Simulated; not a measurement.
# ZrSnTe (P4/nmm): notebook, part 2 of 2

### Step 3. Relaxation of cell and atoms, LDA+U

Contents of input.yaml:

```yaml
crystal:
  lattice:
    - [4.09707926, 0.0, 0.0]
    - [0.0, 4.09707926, 0.0]
    - [0.0, 0.0, 8.78583658]
  atoms:
    - { symbol: Te, position: [0.0, 0.5, 0.38058654] }
    - { symbol: Te, position: [0.5, 0.0, 0.61941346] }
    - { symbol: Sn, position: [0.5, 0.5, 0.0] }
    - { symbol: Sn, position: [0.0, 0.0, 0.0] }
    - { symbol: Zr, position: [0.0, 0.5, 0.73643463] }
    - { symbol: Zr, position: [0.5, 0.0, 0.26356537] }
hamiltonian:
  xc: lda
  pseudopotentials: { kind: paw }
  hubbard: { sites: [{ species: Zr, l: d, u_eff: 5.0 }] }
kpoints:
  mp_grid: { grid: [5, 5, 3] }
scf:
  occupations: { method: fermi_dirac, width: 0.05 }
output:
  forces: true
  stress: true
  eigenvalues: true
relax:
  f_tol: 0.01
  max_steps: 40
  cell: { stress_tol: 0.05 }
```

Potentials or basis: built-in PAW.

Run with:

```bash
$ dft run input.yaml --threads 2 --pin off --max-ram 5632MiB --backend cpu --events-out ev --progress --plain --runs-dir out
```

What it wrote:

```text
Warning: RAYON_NUM_THREADS=2 ignored (pool sized by the plan → 2); use --threads N
Te: projections on atomic orbitals take those of the free atom [Kr] 4d10 5s2 5p4, of charge +0.00 (hamiltonian.pseudopotentials.projection_atoms); the dataset's partial waves leave at most 7.8e-6 of an orbital's norm unspanned inside its sphere
Sn: projections on atomic orbitals take those of the free atom [Kr] 4d10 5s2 5p2, of charge +0.00 (hamiltonian.pseudopotentials.projection_atoms); the dataset's partial waves leave at most 5.0e-6 of an orbital's norm unspanned inside its sphere
Zr: projections on atomic orbitals take those of the free atom [Ar 3d10] 4s2 4p6 4d2 5s2, of charge +0.00 (hamiltonian.pseudopotentials.projection_atoms); the dataset's partial waves leave at most 4.4e-6 of an orbital's norm unspanned inside its sphere
Engine: dft, aarch64-unknown-linux-gnu
Pseudopotentials: kind: paw
Pseudopotential: Te, paw, valence charge 16, recommended cutoff 420 eV (normal), Te.paw
Pseudopotential: Sn, paw, valence charge 14, recommended cutoff 420 eV (normal), Sn.paw
Pseudopotential: Zr, paw, valence charge 12, recommended cutoff 420 eV (normal), Zr.paw
Functional definition: SPW92
  exchange = slater_x
  correlation = pw_c
Crystal: 6 atoms, lattice volume = 147.480 Å³
Basis set: ecut = 420 eV, 2901 PW (Γ)
Bands: 51, of which v1, the nominal top of the filled ones, is band 42 counted from 1 (41 counted from 0)
Symmetry: 16 space group operations
Space group: P4/nmm (ITA 129), of the structure as read, at distance tolerance 5.3e-5 Å
k-points: 12 of 75
[... 115 lines left out ...]
--- Forces (eV/Å), atoms counted from 1 ---
  atom   1  Te    -0.00000000     0.00000000     0.00558945
  atom   2  Te     0.00000000    -0.00000000    -0.00558945
  atom   3  Sn     0.00000000    -0.00000000     0.00000000
  atom   4  Sn    -0.00000000     0.00000000    -0.00000000
  atom   5  Zr     0.00000000    -0.00000000    -0.00008402
  atom   6  Zr    -0.00000000     0.00000000     0.00008402
  max |Σ_I F_I| component: 0.00e0 eV/Å
--- Stress (GPa, compression-positive) ---
       -0.019608       0.000000      -0.000000
        0.000000      -0.019608      -0.000000
       -0.000000      -0.000000       0.023962
  P = ⅓ Tr σ = -0.0051 GPa (-0.051 kbar)
--- Band table (eV; the first three rows and the last of 12) ---
  k-point 0: bands = ["-37.0032", "-37.0021", "-23.4880", "-23.4775", "-23.4749", "-23.4693", "-23.4556", "-23.4556", "-23.4488", "-23.4451", "-23.4451", "-23.4416", "-15.0816", "-15.0816", "-15.0810", "-15.0810", "-14.9132", "-14.8980", "-8.2932", "-8.0708", "-7.9230", "-7.8508", "-7.8508", "-7.6581", "-7.6581", "-7.6402", "-7.5869", "-7.4293", "0.3592", "2.1407", "2.7065", "8.8449", "9.2116", "10.2196", "10.2196", "10.3790", "10.9081", "10.9081", "12.3325", "12.3325", "12.3858", "13.0212", "14.0918", "14.2701", "14.2701", "14.3354", "14.7464", "14.8189", "16.0856", "16.5787", "16.5787"]
  k-point 1: bands = ["-37.0030", "-37.0022", "-23.4880", "-23.4775", "-23.4749", "-23.4693", "-23.4556", "-23.4556", "-23.4489", "-23.4451", "-23.4451", "-23.4416", "-15.0826", "-15.0826", "-15.0801", "-15.0801", "-14.9108", "-14.9004", "-8.2932", "-8.0708", "-7.9229", "-7.8508", "-7.8508", "-7.6581", "-7.6581", "-7.6402", "-7.5869", "-7.4293", "0.4302", "1.7774", "3.0539", "8.1738", "10.2241", "10.2241", "10.3919", "10.3945", "10.8735", "10.8735", "12.0135", "12.2708", "12.3596", "12.3596", "14.4057", "14.4575", "14.4575", "14.5720", "14.7475", "14.8176", "16.1296", "16.2217", "16.2217"]
  k-point 2: bands = ["-37.0025", "-37.0018", "-23.4883", "-23.4798", "-23.4739", "-23.4693", "-23.4546", "-23.4539", "-23.4478", "-23.4462", "-23.4454", "-23.4418", "-15.0986", "-15.0986", "-15.0789", "-15.0784", "-14.9101", "-14.8979", "-8.2191", "-8.0248", "-7.8867", "-7.8345", "-7.8324", "-7.6789", "-7.6766", "-7.6755", "-7.6146", "-7.5214", "0.6466", "2.2095", "3.0301", "7.9721", "8.1823", "9.3425", "10.3224", "10.5490", "10.8274", "11.2498", "11.8293", "12.3994", "12.7016", "12.9752", "13.8732", "14.1052", "14.6759", "14.9154", "14.9679", "15.7851", "16.2229", "16.6184", "16.7164"]
  k-point 11: bands = ["-36.9999", "-36.9998", "-23.4858", "-23.4849", "-23.4687", "-23.4682", "-23.4575", "-23.4561", "-23.4456", "-23.4447", "-23.4434", "-23.4430", "-15.1205", "-15.1197", "-15.1181", "-15.1175", "-14.8966", "-14.8957", "-8.0803", "-8.0149", "-7.8743", "-7.8565", "-7.8437", "-7.8021", "-7.6600", "-7.6412", "-7.6091", "-7.5608", "1.9735", "2.1993", "5.3310", "6.4634", "7.8571", "8.1234", "8.6950", "9.3151", "9.8354", "10.5161", "10.5668", "11.0051", "11.3831", "11.4951", "15.0870", "15.4254", "15.5645", "15.6433", "15.8181", "15.9436", "16.0571", "16.2226", "17.0281"]
Occupation matrices written to <dir>
--- Relaxed structure (5 steps of the walk, 4 accepted, 1 SCFs on fresh bases) ---
  F+E_penalty+E_count = -33562.58477203 eV   max|allowed force component| = 5.589e-3 eV/Å   (the final SCF, on the basis selected at the relaxed cell)
  cell:  # Å, volume = 145.0289 Å³
    - [4.081730349083317, -1.1947972679472803e-33, -1.9042081457909783e-33]
    - [-8.960979509604602e-34, 4.081730349083317, 1.4934965849341004e-34]
    - [-4.003344851088839e-33, 3.202675880871071e-34, 8.704940284393683]
  atoms:
    - { symbol: Te, position: [-4.406942624934761e-36, 0.5, 0.381246578398638] }
    - { symbol: Te, position: [0.5, 9.793205833188642e-37, 0.6187534216013618] }
    - { symbol: Sn, position: [0.5, 0.5, -2.056723459804217e-20] }
    - { symbol: Sn, position: [-4.774187843679369e-35, 3.9172823332753794e-36, -2.0567234598041555e-20] }
    - { symbol: Zr, position: [4.4069426249348035e-35, 0.5, 0.7375458353915306] }
    - { symbol: Zr, position: [0.5, -4.8966029165941955e-36, 0.26245416460846943] }
```

Run time: 23 s. Hardware: 2 threads of Arm Neoverse V2, shared host; peak memory 0.54 GiB.

What came out:

* Free energy: -33562.5848 eV
* Relaxed volume: 24.17 Å³/atom
* Relaxed cell: a = 4.082 Å, b = 4.082 Å, c = 8.705 Å, α = 90.00°, β = 90.00°, γ = 90.00°
* Space group after relaxing (to 0.05 Å): P4/nmm (No. 129)
* Energy gained by relaxing: 2.5 meV/atom
* Ionic steps: 5
* Pressure after relaxing: 0.0 GPa
* Largest force after relaxing: 0.006 eV/Å
* Band gap on the k mesh: 0.29 eV, indirect (least direct gap 0.46 eV)

Forces on the atoms (eV/Å):
```
Te   0.000  0.000  0.006
Te   0.000  0.000 -0.006
Sn   0.000  0.000  0.000
Sn   0.000  0.000  0.000
Zr   0.000  0.000  0.000
Zr   0.000  0.000  0.000
```

The path:
```
step  energy change (eV)  largest force (eV/Å)  volume (Å³)
   1              0.0000                0.1844       147.48
   2             -0.0148                0.0777       144.77
   3             -0.0153                0.0225       145.09
   4             -0.0154                0.0056       145.03
   5             -0.0148                0.0056       145.03
```

Final structure:
```cif
data_structure
_symmetry_space_group_name_H-M 'P 1'
_symmetry_Int_Tables_number 1
_cell_length_a 4.0817
_cell_length_b 4.0817
_cell_length_c 8.7049
_cell_angle_alpha 90.000
_cell_angle_beta 90.000
_cell_angle_gamma 90.000
_cell_volume 145.03
loop_
_atom_site_label
_atom_site_type_symbol
_atom_site_fract_x
_atom_site_fract_y
_atom_site_fract_z
_atom_site_occupancy
Te1 Te 0.00000 0.50000 0.38125 1
Te2 Te 0.50000 0.00000 0.61875 1
Sn1 Sn 0.50000 0.50000 0.00000 1
Sn2 Sn 0.00000 0.00000 0.00000 1
Zr1 Zr 0.00000 0.50000 0.73755 1
Zr2 Zr 0.50000 0.00000 0.26245 1
```

Eigenvalues of the final occupation matrices:
```
  site  spin  trace               eigenvalues
site 1     1   1.46  0.20 0.22 0.24 0.40 0.40
site 2     1   1.46  0.20 0.22 0.24 0.40 0.40
```

Caveat: odd divisions of the mesh miss points on the zone boundary, where band edges often lie, so the gap on the mesh can be too wide; the plane-wave basis is chosen anew once the cell has moved, so the energies of steps on either side of that aren't comparable; spin-orbit coupling is left out, which moves the levels of the heavy elements; the PAW data sets come from PBE, with cores solved anew for the run's functional, which leaves a small shift of forces and pressure; the U is typed as a test and isn't derived for this compound. A k mesh can miss the band edges.
